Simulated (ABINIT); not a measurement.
# CSO (Cm) in ABINIT: single point with PBE

Aim: the single point of CSO with PBE.

Everything below comes from runs of ABINIT 10.8.3 (patched build). Logs are shortened: lines on timing, memory, paths and dates and some standing lists are left out, and cuts for length are marked. The log counts tension as positive stress, the text compression.

## 1. Starting point

The structure is monoclinic, space group Cm (No. 8). The conventional cell has a = 5.201 Å, b = 7.256 Å, c = 4.245 Å, α = 90.00°, β = 102.67°, γ = 90.00°. S (site symmetry m) has 1 C at 1.56 Å as nearest neighbours. O (site symmetry m) has 1 C at 1.18 Å as nearest neighbours. C (site symmetry m) is surrounded by 1 O at 1.18 Å.

The cell comes from a database or a generator and needn't be the stable form of this composition.

## 2. Single point, PBE

Contents of run.abi:

```
# Pseudopotentials
pp_dirpath "./"
pseudos "S.upf, O.upf, C.upf"

# Structure
acell 4.46375393 4.46375393 4.2449715493 Angstrom
rprim
     0.5826297867    -0.8127376770     0.0000000000
     0.5826297867     0.8127376770     0.0000000000
    -0.2193159575     0.0000000000     0.9756538888
ntypat 3
znucl 16 8 6
natom 3
typat 1 2 3
xcart
     0.6915945587     0.0000000000     4.1354312736
     3.6702696838     0.0000000000     1.8075243843
     2.7876368026     0.0000000000     1.0285513639 Angstrom
chkprim 0
chksymtnons 0
tolsym 1.0e-6

# Plane-wave basis
ecut 35.0

# k points
kptopt 1
ngkpt 5 5 5
nshiftk 1
shiftk 0.0 0.0 0.0

# Exchange and correlation
ixc 11

# Bands and occupations
nband 12
occopt 3
tsmear 0.05 eV

# SCF cycle
nstep 100
tolvrs 1.0e-10

# Output
iomode 3
prtwf 0
prtden 0
prteig 0
prtebands 0
```

Potentials or basis: PseudoDojo NC SR PBE v0.4.1 standard.

Run with:

```
$ abinit run.abi > log 2>&1
```

run.abo:

```text
.Version 10.8.3 of ABINIT
 Symmetries : space group Cm (#  8); Bravais mC (1-face-center monocl.)
================================================================================
 Values of the parameters that define the memory need of the present run
     intxc =       0    ionmov =       0      iscf =       7    lmnmax =       6
     lnmax =       6     mgfft =      48  mpssoang =       3    mqgrid =    3001
     natom =       3  nloc_mem =       1    nspden =       1   nspinor =       1
    nsppol =       1      nsym =       2    n1xccc =    2501    ntypat =       3
    occopt =       3   xclevel =       2
       mpw =        5238          nfft =      103680          nkpt =          39
================================================================================
================================================================================

--------------------------------------------------------------------------------
------------- Echo of variables that govern the present computation ------------
--------------------------------------------------------------------------------
 -outvars: echo values of preprocessed input variables --------
            acell      8.4352724211E+00  8.4352724211E+00  8.0218336404E+00 Bohr
              amu      3.20660000E+01  1.59994000E+01  1.20110000E+01
          chkprim           0
      chksymtnons           0
             ecut      3.50000000E+01 Hartree
              ixc          11
         kptrlatt        5    0    0      0    5    0      0    0    5
          kptrlen      4.01091682E+01
            natom           3
            nband          12
            ngfft          48      48      45
             nkpt          39
            nstep         100
             nsym           2
           ntypat           3
           occopt           3
           prtden           0
        prtebands           0
           prteig           0
            prtwf           0
            rprim      5.8262978670E-01 -8.1273767700E-01  0.0000000000E+00
                       5.8262978670E-01  8.1273767700E-01  0.0000000000E+00
                      -2.1931595750E-01  0.0000000000E+00  9.7565388880E-01
          spgroup           8
           tolsym      1.00000000E-06
           tolvrs      1.00000000E-10
           tsmear      1.83746611E-03 Hartree
            typat      1  2  3
           xangst      6.9159455870E-01  3.0257905432E-17  4.1354312736E+00
                       3.6702696838E+00  1.1233318010E-16  1.8075243843E+00
                       2.7876368026E+00  1.0228350549E-16  1.0285513639E+00
            xcart      1.3069243061E+00  5.7179154410E-17  7.8148325196E+00
                       6.9358045106E+00  2.1227894525E-16  3.4157260522E+00
                       5.2678700954E+00  1.9328781257E-16  1.9436803842E+00
             xred      3.1168199997E-01  3.1168199997E-01  9.9850500002E-01
                       7.8374199995E-01  7.8374199995E-01  4.3642900002E-01
                       5.8038699996E-01  5.8038699996E-01  2.4834500000E-01
            znucl       16.00000    8.00000    6.00000

================================================================================

 chkinp: Checking input parameters for consistency.

================================================================================
== DATASET  1 ==================================================================

--- !DatasetInfo
iteration_state: {dtset: 1, }
dimensions: {natom: 3, nkpt: 39, mband: 12, nsppol: 1, nspinor: 1, nspden: 1, mpw: 5238, }
cutoff_energies: {ecut:  35.0, pawecutdg:  -1.0, }
electrons: {nelect:   1.60000000E+01, charge:   0.00000000E+00, occopt:   3.00000000E+00, tsmear:   1.83746611E-03, }
meta: {optdriver: 0, ionmov: 0, optcell: 0, iscf: 7, paral_kgb: 0, }
...

 Exchange-correlation functional for the present dataset will be:
  GGA: Perdew-Burke-Ernzerhof functional - ixc=11
  J.P.Perdew, K.Burke, M.Ernzerhof, PRL 77, 3865 (1996)

 Real(R)+Recip(G) space primitive vectors, cartesian coordinates (Bohr,Bohr^-1):
 R(1)=  4.9146410 -6.8556637  0.0000000  G(1)=  0.1017368 -0.0729324  0.0228693
 R(2)=  4.9146410  6.8556637  0.0000000  G(2)=  0.1017368  0.0729324  0.0228693
 R(3)= -1.7593161  0.0000000  7.8265332  G(3)=  0.0000000  0.0000000  0.1277705
 Unit cell volume ucvol=  5.2740073E+02 bohr^3
 Angles (23,13,12)=  9.73413263E+01  9.73413263E+01  1.08728558E+02 degrees

 getcut: wavevector=  0.0000  0.0000  0.0000  ngfft=  48  48  45
         ecut(hartree)=     35.000   => boxcut(ratio)=   2.05960

--- Pseudopotential description ------------------------------------------------
- pspini: atom type   1  psp file is ./S.upf
12 -101130 2 -1 1146                          pspcod,pspxc,lmax,lloc,mmax
     nproj     2     2     2

- pspini: atom type   2  psp file is ./O.upf
12 -101130 2 -1 936                           pspcod,pspxc,lmax,lloc,mmax
     nproj     2     2     1

- pspini: atom type   3  psp file is ./C.upf
12 -101130 1 -1 1248                          pspcod,pspxc,lmax,lloc,mmax
     nproj     2     2     0

   3.12434199E+02                                ecore*ucvol(ha*bohr**3)
--------------------------------------------------------------------------------

================================================================================

--- !BeginCycle
iteration_state: {dtset: 1, }
solver: {iscf: 7, nstep: 100, nline: 4, wfoptalg: 0, }
tolerances: {tolvrs: 1.00E-10, }
...

     iter   Etot(hartree)      deltaE(h)  residm     vres2
 ETOT  1  -33.445887255462    -3.345E+01 9.313E-02 4.401E+02
 ETOT  2  -33.439084516984     6.803E-03 7.652E-03 6.685E+02
 ETOT  3  -33.564886200365    -1.258E-01 2.857E-03 5.216E+01
 ETOT  4  -33.575393805657    -1.051E-02 2.664E-04 3.585E+00
 ETOT  5  -33.575730584447    -3.368E-04 4.408E-05 5.082E-01
 ETOT  6  -33.575817492583    -8.691E-05 2.302E-05 1.917E-02
 ETOT  7  -33.575818476358    -9.838E-07 2.271E-05 5.960E-03
 ETOT  8  -33.575819071425    -5.951E-07 1.547E-05 1.342E-04
 ETOT  9  -33.575819079507    -8.083E-09 1.654E-05 5.005E-06
 ETOT 10  -33.575819079840    -3.323E-10 1.132E-05 6.587E-07
 ETOT 11  -33.575819079872    -3.250E-11 1.206E-05 2.315E-08
 ETOT 12  -33.575819079871     9.166E-13 8.132E-06 1.177E-08
 ETOT 13  -33.575819079873    -1.684E-12 8.678E-06 7.408E-10
 ETOT 14  -33.575819079874    -1.151E-12 5.770E-06 3.160E-11

 At SCF step   14       vres2   =  3.16E-11 < tolvrs=  1.00E-10 =>converged.

 Cartesian components of stress tensor (hartree/bohr^3)
  sigma(1 1)=  2.55672374E-05  sigma(3 2)=  0.00000000E+00
  sigma(2 2)=  1.41357908E-05  sigma(3 1)=  2.39658329E-05
  sigma(3 3)=  2.49296027E-05  sigma(2 1)=  0.00000000E+00

--- !ResultsGS
iteration_state: {dtset: 1, }
comment   : Summary of ground state results
lattice_vectors:
- [  4.9146410,  -6.8556637,   0.0000000, ]
- [  4.9146410,   6.8556637,   0.0000000, ]
- [ -1.7593161,   0.0000000,   7.8265332, ]
lattice_lengths: [   8.43527,    8.43527,    8.02183, ]
lattice_angles: [ 97.341,  97.341, 108.729, ] # degrees, (23, 13, 12)
lattice_volume:   5.2740073E+02
convergence: {deltae: -1.151E-12, res2:  3.160E-11, residm:  5.770E-06, diffor: null, }
etotal    :  -3.35758191E+01
entropy   :   0.00000000E+00
fermie    :  -1.23675274E-02
cartesian_stress_tensor: # hartree/bohr^3
- [  2.55672374E-05,   0.00000000E+00,   2.39658329E-05, ]
- [  0.00000000E+00,   1.41357908E-05,   0.00000000E+00, ]
- [  2.39658329E-05,   0.00000000E+00,   2.49296027E-05, ]
pressure_GPa:  -6.3385E-01
xred      :
- [  3.1168E-01,   3.1168E-01,   9.9851E-01,  S]
- [  7.8374E-01,   7.8374E-01,   4.3643E-01,  O]
- [  5.8039E-01,   5.8039E-01,   2.4834E-01,  C]
cartesian_forces: # hartree/bohr
- [ -3.13076049E-03,  -2.56763482E-19,  -2.81595454E-03, ]
- [ -1.31756159E-02,   6.10384397E-20,  -1.13207639E-02, ]
- [  1.63063764E-02,   1.95725042E-19,   1.41367185E-02, ]
force_length_stats: {min:   4.21085041E-03, max:   2.15811195E-02, mean:   1.43877037E-02, }
...

 Integrated electronic density in atomic spheres:
 ------------------------------------------------
 Atom  Sphere_radius  Integrated_density
    1        2.00000          4.04485976
    2        2.00000          6.51694825
    3        2.00000          5.07132392
================================================================================

 ----iterations are completed or convergence reached----

 Mean square residual over all n,k,spin=   12.348E-09; max=  57.704E-07
 reduced coordinates (array xred) for    3 atoms
       0.311681999974      0.311681999974      0.998505000016
       0.783741999952      0.783741999952      0.436429000016
       0.580386999962      0.580386999962      0.248344999996
 rms dE/dt=  6.0529E-02; max dE/dt=  6.5311E-02; dE/dt below (all hartree)
    1       0.015341220950      0.015341220950      0.016420375140
    2       0.064708078733      0.064708078733      0.065311472116
    3      -0.080185328122     -0.080185328122     -0.082064214525

 cartesian coordinates (angstrom) at end:
    1      0.69159455870000     0.00000000000000     4.13543127360000
    2      3.67026968380000     0.00000000000000     1.80752438430000
    3      2.78763680260000     0.00000000000000     1.02855136390000

 cartesian forces (hartree/bohr) at end:
    1     -0.00313076048724    -0.00000000000000    -0.00281595453761
    2     -0.01317561586330     0.00000000000000    -0.01132076393826
    3      0.01630637635055     0.00000000000000     0.01413671847587
 frms,max,avg= 9.3406669E-03 1.6306376E-02   9.226E-06  0.000E+00  1.623E-05 h/b

 cartesian forces (eV/Angstrom) at end:
    1     -0.16099017713650    -0.00000000000000    -0.14480220434145
    2     -0.67751740842432     0.00000000000000    -0.58213708751138
    3      0.83850758556081     0.00000000000000     0.72693929185283
 frms,max,avg= 4.8031641E-01 8.3850759E-01   4.744E-04  0.000E+00  8.346E-04 e/A
 length scales=  8.435272421145  8.435272421145  8.021833640447 bohr
              =  4.463753930000  4.463753930000  4.244971549300 angstroms
 Fermi (or HOMO) energy (hartree) =  -0.01237   Average Vxc (hartree)=  -0.24466
 Eigenvalues (hartree) for nkpt=  39  k points:
 kpt#   1, nband= 12, wtk=  0.00800, kpt=  0.0000  0.0000  0.0000 (reduced coord)
  -0.88160   -0.59721   -0.34520   -0.25936   -0.25686   -0.25405   -0.11288   -0.10884
   0.07560    0.07595    0.10045    0.20308
      occupation numbers for kpt#   1
   2.00000    2.00000    2.00000    2.00000    2.00000    2.00000    2.00000    2.00000
   0.00000    0.00000    0.00000    0.00000
 prteigrs : prtvol=0 or 1, do not print more k-points.

--- !EnergyTerms
iteration_state     : {dtset: 1, }
comment             : Components of total free energy in Hartree
kinetic             :  1.87416162272587E+01
hartree             :  1.33738756514199E+01
xc                  : -9.34360029579068E+00
Ewald energy        : -1.56141356449251E+01
psp_core            :  5.92403799956076E-01
local_psp           : -4.01112342799451E+01
non_local_psp       : -1.21474453784791E+00
internal            : -3.35758190798741E+01
'-kT*entropy'       :  1.25327081198538E-15
total_energy        : -3.35758190798741E+01
total_energy_eV     : -9.13644581507631E+02
band_energy         : -5.67671260700627E+00
...

 Cartesian components of stress tensor (hartree/bohr^3)
  sigma(1 1)=  2.55672374E-05  sigma(3 2)=  0.00000000E+00
  sigma(2 2)=  1.41357908E-05  sigma(3 1)=  2.39658329E-05
  sigma(3 3)=  2.49296027E-05  sigma(2 1)=  0.00000000E+00

-Cartesian components of stress tensor (GPa)         [Pressure= -6.3385E-01 GPa]
- sigma(1 1)=  7.52214096E-01  sigma(3 2)=  0.00000000E+00
- sigma(2 2)=  4.15889325E-01  sigma(3 1)=  7.05099146E-01
- sigma(3 3)=  7.33454234E-01  sigma(2 1)=  0.00000000E+00

== END DATASET(S) ==============================================================
================================================================================

 -outvars: echo values of variables after computation  --------
            acell      8.4352724211E+00  8.4352724211E+00  8.0218336404E+00 Bohr
           etotal     -3.3575819080E+01
            fcart     -3.1307604872E-03 -2.5676348156E-19 -2.8159545376E-03
                      -1.3175615863E-02  6.1038439705E-20 -1.1320763938E-02
                       1.6306376351E-02  1.9572504186E-19  1.4136718476E-02
            rprim      5.8262978670E-01 -8.1273767700E-01  0.0000000000E+00
                       5.8262978670E-01  8.1273767700E-01  0.0000000000E+00
                      -2.1931595750E-01  0.0000000000E+00  9.7565388880E-01
           strten      2.5567237447E-05  1.4135790833E-05  2.4929602707E-05
                       0.0000000000E+00  2.3965832854E-05  0.0000000000E+00
           xangst      6.9159455870E-01  3.0257905432E-17  4.1354312736E+00
                       3.6702696838E+00  1.1233318010E-16  1.8075243843E+00
                       2.7876368026E+00  1.0228350549E-16  1.0285513639E+00
             xred      3.1168199997E-01  3.1168199997E-01  9.9850500002E-01
                       7.8374199995E-01  7.8374199995E-01  4.3642900002E-01
                       5.8038699996E-01  5.8038699996E-01  2.4834500000E-01
 Calculation completed.
```

Wall time 99 s (1 thread of Arm Neoverse V1, shared host); peak memory 0.12 GiB.

What came out:

```yaml
Free_energy: -913.6446 eV
Largest_force: 1.110 eV/Å
Band_gap_on_the_k_mesh: 4.95 eV, indirect (least direct gap 5.02 eV)
Valence_electrons_inside_the_program's_atomic_spheres: S 4.04; O 6.52; C 5.07
```

Forces in eV/Å, atoms in the order of the input:
```
S   -0.161  0.000 -0.145
O   -0.678  0.000 -0.582
C    0.839  0.000  0.727
```

Caveat: the cutoff is too short for stress, so the log's stress isn't used; an odd mesh through Γ misses points on the zone boundary, where band edges often lie; forces of over 1 eV/Å show positions far from the minimum, so gaps and moduli don't describe the material at rest.
